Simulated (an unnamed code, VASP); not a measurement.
**B (Boron) in two plane-wave programs**

One calculation is typed for both programs; each brings its own data sets. How far apart do they land? The structure shown comes from an earlier run, which isn't shown and may have moved the atoms alone.

Main program and level: unnamed code; plane waves, with VASP 6.6.1 beside it; LDA.

### 1. The starting structure

Symmetry: R-3m, No. 166, trigonal system. The conventional cell has a = 4.918 Å, b = 4.918 Å, c = 12.581 Å, α = 90.00°, β = 90.00°, γ = 120.00°. Nearest to B lie 6 B at 1.68 to 1.80 Å. Nearest to B lie 5 B at 1.77 to 1.80 Å.

### 2. The unnamed code: elastic constants, LDA

The unnamed code runs on its default PAW (the set named soft_2) files.

Elastic constants are differences of stresses under small strains, so they test the stress and the mesh.

File input.yaml:

```yaml
crystal:
  lattice:
    - [2.45895, 1.4196754444, 4.1935]
    - [-2.45895, 1.4196754444, 4.1935]
    - [0.0, -2.8393508888, 4.1935]
  atoms:
    - { symbol: B, position: [0.0098119834, 0.6552858052, 0.0098119834] }
    - { symbol: B, position: [0.0098119834, 0.0098119834, 0.6552858052] }
    - { symbol: B, position: [0.6552858052, 0.0098119834, 0.0098119834] }
    - { symbol: B, position: [0.9901880166, 0.3447141948, 0.9901880166] }
    - { symbol: B, position: [0.3447141948, 0.9901880166, 0.9901880166] }
    - { symbol: B, position: [0.9901880166, 0.9901880166, 0.3447141948] }
    - { symbol: B, position: [0.2197050032, 0.6324733126, 0.2197050032] }
    - { symbol: B, position: [0.2197050032, 0.2197050032, 0.6324733126] }
    - { symbol: B, position: [0.6324733126, 0.2197050032, 0.2197050032] }
    - { symbol: B, position: [0.7802949968, 0.3675266874, 0.7802949968] }
    - { symbol: B, position: [0.3675266874, 0.7802949968, 0.7802949968] }
    - { symbol: B, position: [0.7802949968, 0.7802949968, 0.3675266874] }
kpoints:
  mp_grid: { grid: [6, 6, 6] }
hamiltonian:
  xc: lda
scf:
  occupations: { method: gaussian, width: 0.02 }
output:
  forces: true
  stress: true
  eigenvalues: true
elastic:
  mode: relaxed_ion
  stencil: two_point
```

Started as:

```
dft run input.yaml --threads 8 --pin off --max-ram 16384MiB --backend cpu --events-out ev --progress --plain --runs-dir out
```

Numbers of over 12 decimals in the logs are rounded to 6 here.

Output:

```text
Engine: dft, aarch64-unknown-linux-gnu
Pseudopotentials: kind: paw
Pseudopotential: B, paw, valence charge 3, recommended cutoff 420 eV (normal), B.paw
Functional definition: SPW92
  exchange = slater_x
  correlation = pw_c
Crystal: 12 atoms, lattice volume = 87.835 Å³
Basis set: ecut = 420 eV, 1731 PW (Γ)
Bands: 30, of which v1, the nominal top of the filled ones, is band 18 counted from 1 (17 counted from 0)
Symmetry: 12 space group operations
Space group: R-3m (ITA 166), of the structure as read, at distance tolerance 4.4e-5 Å
k-points: 32 of 216
Non-local potential: B, projectors of the file, l = 0: 2, l = 1: 2, l = 2: 1
PAW form: soft (Blöchl's): semilocal exchange-correlation on the pseudo side does not see the compensation charge
PAW frozen core: B, regenerated for the run's functional, and the local potential with it (the file was generated under x = pbe(κ = 0.804, μ = 0.219515), c = pbe(β = 0.066725))
PAW one-centre angular grid: B, 110 points (default); XC on 64 Gauss nodes
Initial density: superposition of atomic densities (neutral atoms: chi_scale 0, normalization atom), corrected by the library's trained network
Initial wavefunctions: pseudopotential atomic-orbital guess
Functional: x = slater, c = lda
SCF iter   1: F=—  HF=-1797.178495 eV  |F-HF|=—  |Δ(HF+E_count)|=         —  Δρ=7.39e-3  dr2=3.83e-2  ethr=1.77e-3  ⟨swp⟩=6.5  Hψ=4752  notcnv=0  defer=45
preconditioner: auto → none  [insulator: Δε(μ)=1.692 eV  Ē_g=12.250 eV  σ=0.020 eV  W_gap=1.00  n_scr=14 (ndim 8)  ℏωp=23.8 eV  f_vac=0.000  D(μ)=0.00/eV (n_scr^D=0)  ε∞_Penn≈4.8]
SCF iter   2: F=—  HF=-1797.163683 eV  |F-HF|=—  |Δ(HF+E_count)|=   1.48e-2  Δρ=3.27e-3  dr2=5.05e-3  ethr=1.06e-4  ⟨swp⟩=2.6  Hψ=1825  notcnv=0  defer=192
SCF iter   3: F=—  HF=-1797.162177 eV  |F-HF|=—  |Δ(HF+E_count)|=   1.51e-3  Δρ=8.47e-4  dr2=1.17e-3  ethr=1.40e-5  ⟨swp⟩=2.0  Hψ=1533  notcnv=0  defer=192
SCF iter   4: F=—  HF=-1797.161834 eV  |F-HF|=—  |Δ(HF+E_count)|=   3.43e-4  Δρ=3.41e-4  dr2=6.21e-5  ethr=3.26e-6  ⟨swp⟩=2.0  Hψ=1202  notcnv=0  defer=192
SCF iter   5: F=—  HF=-1797.161820 eV  |F-HF|=—  |Δ(HF+E_count)|=   1.43e-5  Δρ=7.57e-5  dr2=2.23e-6  ethr=1.72e-7  ⟨swp⟩=2.5  Hψ=1321  notcnv=0  defer=192
SCF iter   6: F=—  HF=-1797.161819 eV  |F-HF|=—  |Δ(HF+E_count)|=   1.12e-6  Δρ=9.52e-6  dr2=6.61e-8  ethr=6.19e-9  ⟨swp⟩=2.6  Hψ=1362  notcnv=0  defer=192
SCF iter   7: F=—  HF=-1797.161819 eV  |F-HF|=—  |Δ(HF+E_count)|=   1.42e-8  Δρ=2.42e-6  dr2=4.48e-9  ethr=1.84e-10  ⟨swp⟩=2.0  Hψ=1276  notcnv=0  defer=192
SCF iter   8: F=—  HF=-1797.161819 eV  |F-HF|=—  |Δ(HF+E_count)|=   1.03e-9  Δρ=5.13e-7  dr2=1.09e-10  ethr=1.24e-11  ⟨swp⟩=2.0  Hψ=1234  notcnv=0  defer=192
SCF iter   9: F=—  HF=-1797.161819 eV  |F-HF|=—  |Δ(HF+E_count)|=  9.09e-13  Δρ=7.28e-8  dr2=2.62e-12  ethr=3.03e-13 (applied; sched 1.00e-12)  ⟨swp⟩=2.5  Hψ=1345  notcnv=0  defer=192
SCF iter  10: F=-1797.161819 eV  HF=-1797.161819 eV  |F-HF|=6.82e-13  |Δ(HF+E_count)|=  2.27e-13  Δρ=5.40e-9  dr2=1.12e-14  ethr=1.00e-12  ⟨swp⟩=9.6  Hψ=5285  notcnv=0
SCF 1 converged in 10 iterations: F = -1797.161819 eV  dr2 = 1.12e-14
  greatest PAW one-centre occupation: 0.541 electrons in one spin orbital (limit 2), on the B atom at site 5 (counted from 0), in its partial waves of l = 0
relax step   1: F+E_penalty+E_count = -1797.16181879 eV  Δ(F+E_penalty+E_count) = +0.000e0 eV  max|allowed force component| = 1.566e-3 eV/Å  Δτ_max = 0.0000 Å  (10 SCF iters, accepted)
[...]
relax step   3: F+E_penalty+E_count = -1797.16158314 eV  Δ(F+E_penalty+E_count) = -9.502e-8 eV  max|allowed force component| = 9.440e-5 eV/Å  Δτ_max = 0.0001 Å  (6 SCF iters, accepted)
[...]
relax step   4: F+E_penalty+E_count = -1797.16158314 eV  Δ(F+E_penalty+E_count) = -1.452e-9 eV  max|allowed force component| = 2.062e-5 eV/Å  Δτ_max = 0.0000 Å  (5 SCF iters, accepted)
iter 1 solved again at ethr=1.00e-12 eV; its pass at ethr=3.10e-3 eV (dr2=6.59e-14 eV) is discarded
SCF iter   1: F=—  HF=-1797.161583 eV  |F-HF|=—  |Δ(HF+E_count)|=         —  Δρ=1.09e-8  dr2=5.46e-14  ethr=1.00e-12  ⟨swp⟩=2.4  Hψ=8616  notcnv=0
SCF iter   2: F=-1797.161583 eV  HF=-1797.161583 eV  |F-HF|=0.00e0  |Δ(HF+E_count)|=  6.82e-13  Δρ=5.46e-9  dr2=1.19e-14  ethr=1.00e-12  ⟨swp⟩=4.2  Hψ=5995  notcnv=0
SCF 36 converged in 2 iterations: F = -1797.161583 eV  dr2 = 1.19e-14
SCF converged after 9 iterations
Free energy (F): -1797.161819 eV
Harris-Foulkes:  -1797.161819 eV  (|F-HF|=2.27e-13)
Internal energy: -1797.161819 eV  (E = F + TS)
E sigma→0 (E₀):  -1797.161819 eV
Fermi energy:    9.389036 eV
--- Per-component energies (eV) ---
  E_band       = 83.376444
  E_kinetic    = 598.786110
  E_local      = -388.663190  (includes V_loc(G=0)·N_el)
  E_nonlocal   = 141.814282
  E_hartree    = 114.867000
  E_xc         = -386.786185
  E_vxc        = -460.587956  (∫ρ·V_xc dr)
  E_paw        = -871.151792  (= ΣΔE_a)
  E_vpaw       = -37.706759  (= ΣTr[D̂ρ^β])
  E_aug_tail   = -0.000039  (compensation charges beyond the density's cutoff)
  E_ewald      = -1006.578016
  E_core_change = 0.550011  (= ΣΔE_core)
  E_smearing   = -0.000000  (= −TS)
  E_closure    = 0.000000  (closes the sum)
  Σ components = -1797.161819   (vs F -1797.161819, Δ=0.00e0)
--- Forces (eV/Å), atoms counted from 1 ---
  atom   1  B      0.00000030    -0.00000017     0.00000012
  atom   2  B      0.00000000     0.00000035     0.00000012
  atom   3  B     -0.00000030    -0.00000017     0.00000012
  atom   4  B     -0.00000030     0.00000017    -0.00000012
  atom   5  B      0.00000030     0.00000017    -0.00000012
  atom   6  B      0.00000000    -0.00000035    -0.00000012
  atom   7  B      0.00000016    -0.00000009     0.00000006
  atom   8  B      0.00000000     0.00000018     0.00000006
  atom   9  B     -0.00000016    -0.00000009     0.00000006
  atom  10  B     -0.00000016     0.00000009    -0.00000006
  atom  11  B      0.00000016     0.00000009    -0.00000006
  atom  12  B      0.00000000    -0.00000018    -0.00000006
  max |Σ_I F_I| component: 4.63e-18 eV/Å
--- Stress (GPa, compression-positive) ---
       -9.336259      -0.000000      -0.000000
       -0.000000      -9.336259       0.000000
       -0.000000       0.000000     -10.197528
  P = ⅓ Tr σ = -9.6233 GPa (-96.233 kbar)
--- Band table (eV; the first three rows and the last of 32) ---
  k-point 0: bands = [... 14 lower, 7.3915, 7.9123, 7.9123, 8.2418, 10.2014, 13.1630, 13.1630, 13.3821, ... 8 higher]
  k-point 1: bands = [... 14 lower, 7.0651, 7.3425, 7.5260, 8.0361, 10.4811, 12.1560, 12.6030, 13.9350, ... 8 higher]
  k-point 2: bands = [... 14 lower, 6.2684, 6.3546, 6.6953, 8.1213, 10.7732, 12.3896, 12.5240, 13.0553, ... 8 higher]
  k-point 31: bands = [... 14 lower, 5.7504, 6.8422, 6.8422, 8.5766, 11.4207, 11.4974, 11.4974, 13.5633, ... 8 higher]
--- Elastic constants: 3 strain directions × 2 members + reference (group order 12) ---
  dense FFT box of the reference and of every strained cell: 36×36×36
  strains applied: 11, 33, 23; error gains: componentwise 1.00 (the most a stress slope's error grows in a printed constant), spectral 1.41 (1 for all six strains in a standard setting)
  reference relaxed by the batch: 5 steps; max|allowed force component| 1.57e-3 eV/Å at the deck's positions, 3.21e-7 at the last accepted step, 3.46e-7 by the solve of record
  largest displacement 5.8e-5 Å; the constants are those of the deck's cell at these positions:
  atoms:
    - { symbol: B, position: [0.00981806, 0.655277, 0.00981806] }
    - { symbol: B, position: [0.00981806, 0.00981806, 0.655277] }
    - { symbol: B, position: [0.655277, 0.00981806, 0.00981806] }
    - { symbol: B, position: [0.990182, 0.344723, 0.990182] }
    - { symbol: B, position: [0.344723, 0.990182, 0.990182] }
    - { symbol: B, position: [0.990182, 0.990182, 0.344723] }
    - { symbol: B, position: [0.219704, 0.632486, 0.219704] }
    - { symbol: B, position: [0.219704, 0.219704, 0.632486] }
    - { symbol: B, position: [0.632486, 0.219704, 0.219704] }
    - { symbol: B, position: [0.780296, 0.367514, 0.780296] }
    - { symbol: B, position: [0.367514, 0.780296, 0.780296] }
    - { symbol: B, position: [0.780296, 0.780296, 0.367514] }
  C = ∂σ_k/∂η_j (tension-positive GPa; Voigt order 11 22 33 23 13 12):
       410.739     93.760     30.283     24.319      0.000     -0.000
        93.760    410.739     30.283    -24.319     -0.000      0.000
        29.555     29.555    568.939      0.000      0.000     -0.000
        24.329    -24.329     -0.000    205.120     -0.000      0.000
        -0.000      0.000      0.000      0.000    205.120     24.329
         0.000     -0.000     -0.000     -0.000     24.319    158.490
  reference stress σ⁰ (GPa):      9.336      9.336     10.198     -0.000      0.000      0.000
  C* (energy form; C + prestress term) asymmetry max|C*_kj − C*_jk| = 1.333e-1 GPa — a small one proves nothing (zero by symmetry where the batch's group is 432, −43m or m−3m); a large one is finite-difference/SCF noise where every solve meets its electron count
  moduli (Voigt/Reuss/Hill, GPa): K = 188.62/187.32/187.97   G = 196.20/186.90/191.55   E = 428.95   ν = 0.120
  mechanically stable: yes (min eigenvalue of sym C = 148.11 GPa)
  strain η (Voigt 11):  stress-route row diagonal C_11 = 410.74 GPa, energy-path curvature d²(F+E_count+ΔE)/dδ²/Ω₀ = 410.78 GPa
         δ    σ_11 (GPa)             F (eV)   n_scf  n_hpsi   n_pw
    -2.000e-3       8.5049       -1797.1715945       2   15512   1740   relax 5 steps, max|allowed force component| 1.99e-5 eV/Å
     2.000e-3      10.1479       -1797.1511395       2   15601   1744   relax 4 steps, max|allowed force component| 4.18e-5 eV/Å
  strain η (Voigt 33):  stress-route row diagonal C_33 = 568.94 GPa, energy-path curvature d²(F+E_count+ΔE)/dδ²/Ω₀ = 568.73 GPa
         δ    σ_33 (GPa)             F (eV)   n_scf  n_hpsi   n_pw
    -2.000e-3       9.0541       -1797.1723694       2    7140   1744   relax 3 steps, max|allowed force component| 1.93e-5 eV/Å
     2.000e-3      11.3298       -1797.1499104       2    7137   1744   relax 3 steps, max|allowed force component| 1.48e-5 eV/Å
  strain η (Voigt 23):  stress-route row diagonal C_44 = 205.12 GPa, energy-path curvature d²(F+E_count+ΔE)/dδ²/Ω₀ = 200.24 GPa
         δ    σ_23 (GPa)             F (eV)   n_scf  n_hpsi   n_pw
    -2.000e-3      -0.4100       -1797.1615745       2   15600   1744   relax 5 steps, max|allowed force component| 2.81e-5 eV/Å
     2.000e-3       0.4104       -1797.1615831       2   15601   1744   relax 4 steps, max|allowed force component| 2.06e-5 eV/Å
```

Wall time 36 s (8 threads of Arm Neoverse V2, shared host); peak memory 0.56 GiB.

The column dr2 measures how far the density is from self-consistency, as an energy; F and HF (Harris–Foulkes) agree once it is small.

(Continued in part 2 of 2.)

[Lines on the potential files, build, host, timing and source positions are cut from VASP's logs without a mark.]

[Logs are printed without paths, hosts, clocks, repeated set-up lines and the standing remarks that a program may print on its own settings, such as how far it seeks lower states.]

[Hosts, paths, dates, database ids (printed as entryN), source tags and the programs' standing remarks are cut or masked in the printed files.]

[VASP runs that did not converge can be left out without a line of their own.]
